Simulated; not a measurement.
# CsO (Immm): reference runs

Reference runs on CsO: the cell as given and a disturbed copy.

Program: an electronic-structure code. These are calculated values, not measurements. Logs are shortened: lines on timing, memory, paths and dates and some standing lists are left out, and cuts for length are marked.

**1. Starting point**

Symmetry: Immm, No. 71, orthorhombic system. Conventional cell: a = 4.322 Å, b = 6.430 Å, c = 7.517 Å, α = 90.00°, β = 90.00°, γ = 90.00°. Cs (site symmetry mm2) is surrounded by 6 O at 2.97 to 3.08 Å. O (site symmetry m2m) is surrounded by 1 O at 1.54 Å.

**2. Single point, PBE**

The input, input.yaml:

```yaml
crystal:
  lattice:
    - [-2.161, 3.215, 3.7585]
    - [2.161, -3.215, 3.7585]
    - [2.161, 3.215, -3.7585]
  atoms:
    - { symbol: Cs, position: [0.25, 0.25, 0.0] }
    - { symbol: Cs, position: [0.75, 0.75, 0.0] }
    - { symbol: O, position: [0.38, 0.0, 0.38] }
    - { symbol: O, position: [0.62, 0.0, 0.62] }
hamiltonian:
  xc: pbe
  pseudopotentials: { kind: paw }
kpoints:
  mp_grid: { grid: [8, 8, 8] }
scf:
  occupations: { method: fermi_dirac, width: 0.05 }
output:
  forces: true
  stress: true
  eigenvalues: true
  write_density: true
  write_potential: true
  elf: true
  volumetric_format: npy
```

Potentials or basis: built-in PAW.

On the command line:

```
$ dft run input.yaml --threads 2 --pin off --max-ram 5120MiB --backend cpu --events-out ev --progress --plain --runs-dir out
```

Log:

```text
Warning: RAYON_NUM_THREADS=2 ignored (pool sized by the plan → 2); use --threads N
Engine: dft, x86_64-unknown-linux-gnu
Pseudopotentials: kind: paw
Pseudopotential: Cs, paw, valence charge 9, recommended cutoff 420 eV (normal), Cs.paw
Pseudopotential: O, paw, valence charge 6, recommended cutoff 420 eV (normal), O.paw
Functional definition: PBE
  parameter kappa = 0.804
  parameter beta = 0.06672455060314922
  exchange = pbe_x(kappa = kappa, mu = beta*pi^2/3)
  correlation = pbe_c(beta = beta)
Crystal: 4 atoms, lattice volume = 104.450 Å³
Basis set: ecut = 420 eV, 2017 PW (Γ), exchange–correlation on 80×80×80 points (8 copies of the dense FFT grid, shifted against one another)
Bands: 19, of which v1, the nominal top of the filled ones, is band 15 counted from 1 (14 counted from 0)
Symmetry: 8 space group operations
Space group: Immm (ITA 71), of the structure as read, at distance tolerance 4.7e-5 Å
k-points: 95 of 512
Non-local potential: Cs, projectors of the file, l = 0: 3, l = 1: 2, l = 2: 2, l = 3: 2
Non-local potential: O, projectors of the file, l = 0: 2, l = 1: 2, l = 2: 1
PAW form: soft (Blöchl's): semilocal exchange-correlation on the pseudo side does not see the compensation charge
PAW one-centre angular grid: Cs, 194 points (default); XC on 64 Gauss nodes
PAW one-centre angular grid: O, 110 points (default); XC on 64 Gauss nodes
Initial density: superposition of atomic densities (neutral atoms: chi_scale 0, normalization atom), corrected by the library's trained network
Initial wavefunctions: pseudopotential atomic-orbital guess
Functional: x = pbe(κ = 0.804, μ = 0.2195149727645171), c = pbe(β = 0.06672455060314922)
SCF iter   1: F=—  HF=-12475.432392 eV  |F-HF|=—  |Δ(HF+E_count)|=         —  Δρ=2.74e-3  dr2=8.09e-3  ethr=1.77e-3  ⟨swp⟩=6.3  Hψ=10417  notcnv=0
preconditioner: auto → none  [insulator: Δε(μ)=1.756 eV  Ē_g=10.210 eV  σ=0.050 eV  W_gap=1.00  n_scr=16 (ndim 8)  ℏωp=17.8 eV  f_vac=0.085  D(μ)=0.00/eV (n_scr^D=0)  ε∞_Penn≈4.0]
SCF iter   2: F=—  HF=-12475.432883 eV  |F-HF|=—  |Δ(HF+E_count)|=   4.91e-4  Δρ=2.23e-3  dr2=4.04e-3  ethr=2.70e-5  ⟨swp⟩=2.0  Hψ=4233  notcnv=0
SCF iter   3: F=—  HF=-12475.432255 eV  |F-HF|=—  |Δ(HF+E_count)|=   6.28e-4  Δρ=7.00e-4  dr2=3.53e-4  ethr=1.35e-5  ⟨swp⟩=2.0  Hψ=2576  notcnv=0
SCF iter   4: F=—  HF=-12475.432592 eV  |F-HF|=—  |Δ(HF+E_count)|=   3.36e-4  Δρ=1.66e-4  dr2=1.82e-5  ethr=1.18e-6  ⟨swp⟩=2.0  Hψ=3146  notcnv=0
SCF iter   5: F=—  HF=-12475.432608 eV  |F-HF|=—  |Δ(HF+E_count)|=   1.67e-5  Δρ=3.93e-5  dr2=8.37e-7  ethr=6.06e-8  ⟨swp⟩=2.1  Hψ=2895  notcnv=0
SCF iter   6: F=—  HF=-12475.432610 eV  |F-HF|=—  |Δ(HF+E_count)|=   1.61e-6  Δρ=1.18e-5  dr2=1.43e-7  ethr=3.33e-10  ⟨swp⟩=10.7  Hψ=14973  notcnv=0
SCF iter   7: F=-12475.432610 eV  HF=-12475.432610 eV  |F-HF|=1.34e-9  |Δ(HF+E_count)|=   1.78e-8  Δρ=2.54e-6  dr2=7.20e-9  ethr=3.33e-10  ⟨swp⟩=8.2  Hψ=11281  notcnv=0
SCF 1 converged in 7 iterations: F = -12475.432610 eV  dr2 = 7.20e-9
SCF converged after 7 iterations
Free energy (F): -12475.432610 eV
Harris-Foulkes:  -12475.432610 eV  (|F-HF|=1.34e-9)
Internal energy: -12475.432610 eV  (E = F + TS)
E sigma→0 (E₀):  -12475.432610 eV
Fermi energy:    7.629844 eV
--- Per-component energies (eV) ---
  E_band       = -83.327209
  E_kinetic    = 633.605041
  E_local      = -1395.522719  (includes V_loc(G=0)·N_el)
  E_nonlocal   = 156.624684
  E_hartree    = 538.052583
  E_xc         = -498.094564
  E_vxc        = -443.738247  (∫ρ·V_xc dr)
  E_paw        = -10447.588227  (= ΣΔE_a)
  E_vpaw       = -110.408887  (= ΣTr[D̂ρ^β])
  E_aug_tail   = 0.004654  (compensation charges beyond the density's cutoff)
  E_ewald      = -1462.514061
  E_smearing   = -0.000000  (= −TS)
  E_closure    = 0.000000  (closes the sum)
  Σ components = -12475.432610   (vs F -12475.432610, Δ=0.00e0)
--- Forces (eV/Å), atoms counted from 1 ---
  atom   1  Cs     0.00000000     0.00000000     0.12952236
  atom   2  Cs     0.00000000     0.00000000    -0.12952236
  atom   3  O      0.00000000     0.65620353     0.00000000
  atom   4  O      0.00000000    -0.65620353     0.00000000
  max |Σ_I F_I| component: 1.11e-16 eV/Å
--- Stress (GPa, compression-positive) ---
        0.907990       0.000000       0.000000
        0.000000      -0.144354       0.000000
        0.000000       0.000000       1.071668
  P = ⅓ Tr σ = 0.6118 GPa (6.118 kbar)
--- Band table (eV; the first three rows and the last of 95) ---
  k-point 0: bands = ["-15.3782", "-14.7677", "-12.9638", "-7.7999", "-2.6347", "-2.4503", "-1.7688", "-1.5401", "-1.4193", "-1.1611", "1.6691", "3.0931", "3.1732", "6.0154", "6.7077", "8.7324", "8.8187", "9.7832", "11.0210"]
  k-point 1: bands = ["-15.3349", "-14.7809", "-12.9962", "-7.7983", "-2.5407", "-2.5024", "-1.8510", "-1.6301", "-1.3582", "-1.2891", "1.6811", "3.1192", "3.2661", "6.0155", "6.6257", "8.7489", "9.4029", "9.9911", "11.2483"]
  k-point 2: bands = ["-15.2234", "-14.8124", "-13.0811", "-7.7946", "-2.6164", "-2.4942", "-2.0108", "-1.7878", "-1.3994", "-1.2344", "1.7114", "3.2098", "3.4348", "6.0218", "6.3918", "9.0929", "10.0522", "10.6060", "10.8870"]
  k-point 94: bands = ["-15.0333", "-14.9994", "-13.1541", "-7.9276", "-2.6605", "-2.4431", "-2.1873", "-1.2138", "-1.0179", "-0.9845", "1.7823", "2.9902", "3.4471", "6.0871", "6.2770", "8.9142", "10.0184", "10.6197", "10.8321"]
```

rho_z.tsv:

```text
# z_ang	rho[e/angstrom^3]
# format = dft-planar-average/11
# lattice	-2.161000000	3.215000000	3.758500000
# lattice	2.161000000	-3.215000000	3.758500000
# lattice	2.161000000	3.215000000	-3.758500000
# sites	4
# site	55	0.000000000	0.000000000	1.879250000
# site	55	0.000000000	0.000000000	5.637750000
# site	8	0.000000000	2.443400000	0.000000000
# site	8	0.000000000	3.986600000	0.000000000
0.000000	3.133745e-1
0.134936	3.138800e-1
0.269873	3.150360e-1
0.404809	3.157869e-1
0.539745	3.146091e-1
0.674681	3.100368e-1
[... 32 lines left out ...]
5.127578	3.150360e-1
5.262514	3.138800e-1
```

Run time: 8.4 s. Hardware: 2 threads of Intel Xeon at 2.60GHz (Ice Lake), shared host; peak memory 0.53 GiB.

Results:

- Free energy: -12475.4326 eV
- Pressure: 0.6 GPa
- Largest force: 0.656 eV/Å
- Band gap on the k mesh: 1.82 eV, indirect (least direct gap 1.96 eV)

Forces in eV/Å, atoms in the order of the input:
```
Cs   0.000  0.000  0.130
Cs   0.000  0.000 -0.130
O    0.000  0.656  0.000
O    0.000 -0.656  0.000
```

Caveat: spin-orbit coupling is left out, which moves the levels of the heavy elements.

**3. Single point, PBE (atoms moved at random, drawn with an rms of 0.05 Å)**

The input, input.yaml:

```yaml
crystal:
  lattice:
    - [-2.161, 3.215, 3.7585]
    - [2.161, -3.215, 3.7585]
    - [2.161, 3.215, -3.7585]
  atoms:
    - { symbol: Cs, position: [0.243556, 0.244159, 0.000355] }
    - { symbol: Cs, position: [0.7473, 0.736389, -0.00368] }
    - { symbol: O, position: [0.385886, 0.005811, 0.385289] }
    - { symbol: O, position: [0.619596, -0.004707, 0.616809] }
hamiltonian:
  xc: pbe
  pseudopotentials: { kind: paw }
kpoints:
  mp_grid: { grid: [8, 8, 8] }
scf:
  occupations: { method: fermi_dirac, width: 0.05 }
output:
  forces: true
  stress: true
  eigenvalues: true
```

Potentials or basis: built-in PAW.

On the command line:

```
$ dft run input.yaml --threads 2 --pin off --max-ram 5120MiB --backend cpu --events-out ev --progress --plain --runs-dir out
```

It took 23 s on 2 threads of Intel Xeon at 2.60GHz (Ice Lake), shared host; peak memory 0.75 GiB.

The run converged. Its results:

| Item | Value |
| --- | --- |
| Free energy | -12475.4333 eV |
| Pressure | 0.8 GPa |
| Largest force | 0.465 eV/Å |
| Band gap on the k mesh | 1.81 eV, indirect (least direct gap 1.95 eV) |

Forces on the atoms (eV/Å):
```
Cs  -0.016  0.039  0.197
Cs   0.062 -0.034 -0.042
O   -0.077  0.446 -0.107
O    0.031 -0.451 -0.048
```

Stress tensor (GPa, compression positive):
```
0.96 0.10 0.14
0.10 0.32 0.11
0.14 0.11 1.08
```

Levels at points of the mesh, in eV from the valence-band top:
| k point | band 13 | band 14 | band 15 | band 16 | band 17 | band 18 |
| --- | --- | --- | --- | --- | --- | --- |
| (0.00, 0.00, 0.00) | -3.62 | -0.69 | 0.00 | 1.98 | 2.14 | 3.03 |
| (0.00, 0.00, -0.50) | -3.24 | -0.79 | -0.69 | 2.80 | 3.05 | 3.39 |
| (0.00, -0.50, 0.00) | -3.18 | -0.78 | -0.38 | 2.95 | 3.26 | 4.93 |
| (0.00, -0.50, -0.50) | -3.48 | -0.51 | -0.44 | 2.61 | 3.67 | 3.90 |
| (-0.50, 0.00, 0.00) | -3.48 | -0.51 | -0.46 | 2.59 | 3.70 | 3.87 |
| (-0.50, 0.00, -0.50) | -3.18 | -0.75 | -0.36 | 2.99 | 3.25 | 5.03 |
| (-0.50, -0.50, 0.00) | -3.22 | -0.78 | -0.68 | 2.75 | 3.11 | 3.42 |
| (-0.50, -0.50, -0.50) | -3.35 | -0.62 | -0.43 | 2.16 | 3.42 | 3.86 |

Caveat: spin-orbit coupling is left out, which moves the levels of the heavy elements. A k mesh can miss the band edges.
